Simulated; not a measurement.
## Sensitivity of the gradients in TaF5 to the input

Cell: a structure deposited in the COD, its atoms then relaxed with PBE in this cell.

```cif
data_TaF5
_symmetry_space_group_name_H-M 'C2/m'
_symmetry_Int_Tables_number 12
_cell_length_a 9.5462
_cell_length_b 14.3678
_cell_length_c 5.0174
_cell_angle_alpha 90.000
_cell_angle_beta 97.086
_cell_angle_gamma 90.000
loop_
_atom_site_label
_atom_site_type_symbol
_atom_site_symmetry_multiplicity
_atom_site_Wyckoff_symbol
_atom_site_fract_x
_atom_site_fract_y
_atom_site_fract_z
Ta1 Ta 4 i 0.2619 0.0000 0.2398
Ta3 Ta 4 h 0.5000 0.7045 0.5000
F5 F 4 i 0.3448 0.0000 0.6009
F7 F 4 i 0.1306 0.0000 0.9306
F9 F 8 j 0.6200 0.7896 0.3710
F13 F 8 j 0.1227 0.0961 0.3780
F17 F 8 j 0.3707 0.0969 0.1390
F21 F 8 j 0.6109 0.6869 0.8322
```

One atom of each set is listed; the run and its k-mesh use a cell of 24 atoms with edges of 8.63, 8.63, 5.02 Å.

Reference run. Level of theory: DFT, PBE, plane waves and PAW, scalar-relativistic, 420 eV cutoff, Γ-centred 3×3×4 k-points, Fermi–Dirac smearing 0.02 eV.

**Question.** The input is changed as follows: `basis.ecutwfc`: not typed → 50 eV; `scf.max_iter`: not typed → 50. What happens to V_zz (10²¹ V/m²) and η?

**Answer.** 

```csv
site,V_zz reference,η reference,V_zz changed,η changed
Ta1,-33.5,0.28,-17.51,0.82
Ta3,-34.3,0.20,16.09,0.24
F5,4.20,0.10,1.69,0.19
F7,4.33,0.20,1.92,0.10
F9,4.20,0.44,1.73,0.04
F13,11.54,0.28,0.77,0.53
F17,4.16,0.44,1.69,0.12
F21,3.89,0.21,1.75,0.10
```

The largest change of V_zz along a kept axis is on Ta3, from -34.3 to 16.09. In per cent, |V_zz| changes by -93 to -55 on F (all sites that start above 2, bar those whose gradient vanishes or changes sign or whose main axis turns by over 40°). Where |V_zz| stays above 0.1 and the axes keep their order, η moves most on F9, from 0.44 to 0.04. V_zz changes sign on Ta3 (same axis). On Ta1 the largest principal value lies along another axis in the second run, so the two V_zz can't be compared directly. At these positions, which the reference run relaxed to, the changed run has forces up to 51.3 eV/Å, so its atoms aren't at their own equilibrium. Its pressure is -1305 GPa, against 2 GPa in the reference run. The gap closes in the changed run, so its gradients also hang on the k-mesh and the smearing. New warnings: cutoff below recommended. The changed input holds a cutoff far too low, so its numbers aren't properties of the crystal.

On the reference run: Without spin–orbit coupling the gradients at and beside Ta can be off by some per cent, at some sites by more. With these PAW files V_zz is typically within 2 to 3 % of all-electron values, but misses above 10 % occur on Ta.

Of two timed runs behind this (inputs of 24 atoms), the shorter took 8.9 s of wall time and the longer 2.7 min, on one thread of Arm Neoverse V1. Launch command: `dft run input.yaml --threads 1 --pin off --max-ram 3072MiB --backend cpu --events-out ev --progress --plain --runs-dir out`. The hosts were shared, so the times are rough. The program was a development build.
